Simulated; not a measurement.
# ZnSe: a line through an energy map

An exercise on one series of results from a longer session: the logs are not shown, and one member is left open.

Program: an electronic-structure code. Level of theory: DFT PBE, scalar-relativistic, plane waves, PAW. These are calculated values, not measurements.

16 further runs of the same task are left out: 16 set aside as unsound or not needed.

## The system as given

The structure is cubic, space group F-43m (No. 216). Conventional cell: a = 5.732 Å, b = 5.732 Å, c = 5.732 Å, α = 90.00°, β = 90.00°, γ = 90.00°. Zn (site symmetry -43m) has 4 Se at 2.48 Å as nearest neighbours. Se (site symmetry -43m) is surrounded by 4 Zn at 2.48 Å.

Structure file:

```xyz
2
Lattice="0.0000 2.8658 2.8658 2.8658 0.0000 2.8658 2.8658 2.8658 0.0000" Properties=species:S:1:pos:R:3 pbc="T T T"
Zn    0.0000    0.0000    0.0000
Se    4.2987    4.2987    4.2987
```

## What is varied

The energy is mapped over volume and the cell's shape.

- volume per atom: 7 values from 21.65 to 25.42 Å³
- c/a of the conventional cell: 7 values from 0.886 to 1.128

Nothing else is relaxed (symmetry fixes all fractional coordinates). Energies count from the relaxed crystal. Points are written as (first, second).

The first run:

File input.yaml:

```yaml
crystal:
  lattice:
    - [0.0, 2.7395534501, 2.8519190611]
    - [2.8519190611, 0.0, 2.8519190611]
    - [2.8519190611, 2.7395534501, 0.0]
  atoms:
    - { symbol: Zn, position: [0.0, 0.0, 0.0] }
    - { symbol: Se, position: [0.75, 0.75, 0.75] }
basis:
  ecutwfc: 520.0
kpoints:
  mp_grid: { grid: [10, 10, 10] }
hamiltonian:
  xc: pbe
  pseudopotentials: { kind: paw, paw: { folder: soft_1 } }
scf:
  occupations: { method: gaussian, width: 0.05 }
output:
  forces: true
  stress: true
  eigenvalues: true
  write_density: true
  write_potential: true
  elf: true
  volumetric_format: npy
```

Run with:

```sh
$ dft run input.yaml --threads 1 --pin off --max-ram 2048MiB --backend cpu --events-out ev --progress --plain --runs-dir out
```

Among the steps run: Grid point (22.28 Å³, 0.961); Point (22.91 Å³, 0.961); Point (23.54 Å³, 0.961); Grid point (24.16 Å³, 0.961); Point (24.79 Å³, 0.961); Grid point (25.42 Å³, 0.961).

One of the session's tables, all rows but one given; the rest of the session is left out.

```
volume per atom (Å³)  energy (meV/atom)  slope (meV/atom per Å³)  pressure (GPa)  band gap on the k-mesh (eV)
               21.65               33.8                    −35.7             5.7                         1.39
               22.28               15.7                    −22.0             3.5                         1.27
               22.91                5.7                    −10.2             1.6                         1.16
               23.54                2.6                      0.0             0.0                         1.06
               24.16                  ?                        ?               ?                            ?
               24.79               13.3                     16.3            −2.6                         0.86
               25.42               25.7                     22.9            −3.7                         0.78
```

**Question.** Estimate the row for volume per atom (Å³) = 24.16.

Worked estimate for «energy (meV/atom)». A straight line through the neighbours (23.54, 2.6) and (24.79, 13.3) gives 2.6 + (13.3 − 2.6) × (24.16 − 23.54) / (24.79 − 23.54) = 7.9; a parabola fitted to 4 rows on both sides gives 5.4.

As computed: energy (meV/atom): 5.4; slope (meV/atom per Å³): 8.8; pressure (GPa): −1.4; band gap on the k-mesh (eV): 0.96. In «energy (meV/atom)» the line misses by +2.5 and the parabola by 0.0.

Energies count from the relaxed crystal. Rows without a step come from runs not printed here or follow by symmetry.

The lowest point of the line is at 23.54 Å³, 2.6 meV/atom from the zero. V·d²E/dV² there is about 57 GPa, a bulk modulus under this line's constraint. The highest point computed, at 21.65 Å³, lies 31.2 meV/atom above the lowest.

Timing: 8 timed runs behind this (inputs of 2 atoms) needed 23 s to 19 min of wall time each (median 26 s), on one thread of Arm Neoverse N1. The hosts were shared, and the program was a development build.
